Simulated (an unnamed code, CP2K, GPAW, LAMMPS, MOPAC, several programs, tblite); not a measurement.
## Many methods on one cell: CdTe (P6_3mc)

CdTe (P6_3mc) from a database structure, relaxed with r2SCAN in the unnamed code, was computed with several methods. The symmetry is P6_3mc (No. 186, hexagonal); conventional cell a = 4.634 Å, c = 7.596 Å, 35.32 Å³ an atom. Cd is surrounded by 4 Te at 2.84 Å; Te is surrounded by 4 Cd at 2.84 Å. No spin polarisation and no zero-point or thermal motion.

```
Cd Te
1.0
     4.63409    0.00000    0.00000
    -2.31704    4.01324    0.00000
     0.00000    0.00000    7.59630
Cd Te
2 2
Direct
  0.33333 0.66667 0.00027
  0.66667 0.33333 0.50027
  0.33333 0.66667 0.37473
  0.66667 0.33333 0.87473
```

Gaps and times are for a single point on this cell; volume and bulk modulus come from each method's own relaxation or energy curve at fixed shape, which is too stiff where a cell has free coordinates or axes. Times are rough, from shared hosts (Arm Neoverse V2), and each method has its own mesh and cell size. A dagger marks a closed or tiny gap in a crystal that DFT finds insulating: a failure of the method or a wrong SCF state. A double dagger marks a value from a curve with shape and coordinates held. PM6 (MOPAC): levels, charges or heat of formation failed a check of plausibility, so no values are given. PM6 (MOPAC), PM7 (MOPAC), GFN1-xTB (tblite), GFN2-xTB (tblite) treat a cluster of cells at its zone centre, which samples few k points: where these miss a band edge, the gap comes out too large for that reason alone. Gaps from k meshes are read at a limited set of points (mesh, symmetry points, PBE's band edges), so each method's own least gap may be somewhat smaller. Force fields have no electrons; where one was fitted to this phase, its volume and modulus reflect the fit. xTB and the PM methods were fitted mostly to molecules, and can miss a solid's gap by electronvolts. Minimal bases can be far off for gaps. GLLB-SC's gap includes the derivative discontinuity. d marks a direct gap, i an indirect one (no mark: not told apart), a dash a value that wasn't computed or didn't pass its checks.

```json
{"method": "CdTeZnSeHgS0.sw (LAMMPS)", "kind": "force field", "gap (eV)": "–", "own volume (Å³/atom)": "33.98", "bulk modulus (GPa)": "43‡", "atoms computed": "4", "processor time": "–"}
{"method": "CdTe.bop.table (LAMMPS)", "kind": "force field", "gap (eV)": "–", "own volume (Å³/atom)": "39.81", "bulk modulus (GPa)": "37‡", "atoms computed": "4", "processor time": "–"}
{"method": "CdTeSe.bop.table (LAMMPS)", "kind": "force field", "gap (eV)": "–", "own volume (Å³/atom)": "34.09", "bulk modulus (GPa)": "37‡", "atoms computed": "4", "processor time": "–"}
{"method": "PM6 (MOPAC)", "kind": "semi-empirical", "gap (eV)": "–", "own volume (Å³/atom)": "–", "bulk modulus (GPa)": "–", "atoms computed": "72", "processor time": "–"}
{"method": "PM7 (MOPAC)", "kind": "semi-empirical", "gap (eV)": "5.65", "own volume (Å³/atom)": "32.16‡", "bulk modulus (GPa)": "148‡", "atoms computed": "72", "processor time": "–"}
{"method": "GFN1-xTB (tblite)", "kind": "tight binding", "gap (eV)": "0.00†", "own volume (Å³/atom)": "37.12‡", "bulk modulus (GPa)": "42‡", "atoms computed": "72", "processor time": "–"}
{"method": "light PBE (260 eV and a coarse mesh)", "kind": "light plane-wave", "gap (eV)": "0.66 d", "own volume (Å³/atom)": "–", "bulk modulus (GPa)": "–", "atoms computed": "4", "processor time": "2.6 s"}
{"method": "GFN2-xTB (tblite)", "kind": "tight binding", "gap (eV)": "2.29", "own volume (Å³/atom)": "37.72‡", "bulk modulus (GPa)": "31‡", "atoms computed": "72", "processor time": "–"}
{"method": "PBE/SZV (CP2K)", "kind": "small basis", "gap (eV)": "1.03 d", "own volume (Å³/atom)": "37.99‡", "bulk modulus (GPa)": "36‡", "atoms computed": "4", "processor time": "–"}
{"method": "PBE", "kind": "semilocal", "gap (eV)": "0.70 d", "own volume (Å³/atom)": "36.30", "bulk modulus (GPa)": "35‡", "atoms computed": "4", "processor time": "13 s"}
{"method": "PBE/single zeta (GPAW)", "kind": "small basis", "gap (eV)": "0.77 d", "own volume (Å³/atom)": "–", "bulk modulus (GPa)": "–", "atoms computed": "4", "processor time": "–"}
{"method": "PBE/DZVP (CP2K)", "kind": "small basis", "gap (eV)": "0.75 d", "own volume (Å³/atom)": "36.86‡", "bulk modulus (GPa)": "35‡", "atoms computed": "4", "processor time": "–"}
{"method": "r2SCAN", "kind": "semilocal", "gap (eV)": "1.21 d", "own volume (Å³/atom)": "35.32", "bulk modulus (GPa)": "40‡", "atoms computed": "4", "processor time": "26 s"}
{"method": "GLLB-SC (GPAW)", "kind": "model potential", "gap (eV)": "1.38", "own volume (Å³/atom)": "–", "bulk modulus (GPa)": "–", "atoms computed": "4", "processor time": "–"}
```

Against r2SCAN (1.21 eV) and with closed or daggered gaps left aside, the nearest gap at the points sampled is that of GLLB-SC (GPAW) (+0.17 eV) and the farthest that of PM7 (MOPAC) (+4.44 eV). r2SCAN is only a yardstick of convenience: semilocal gaps usually lie below measured ones, which GLLB-SC and hybrids aim to mend.

Volumes against r2SCAN's: CdTeZnSeHgS0.sw (LAMMPS) -3.8 %, CdTe.bop.table (LAMMPS) +12.7 %, CdTeSe.bop.table (LAMMPS) -3.5 %, PBE +2.8 %.

Spin-orbit coupling is left out, which matters wherever the heavy atoms make up the band edges.
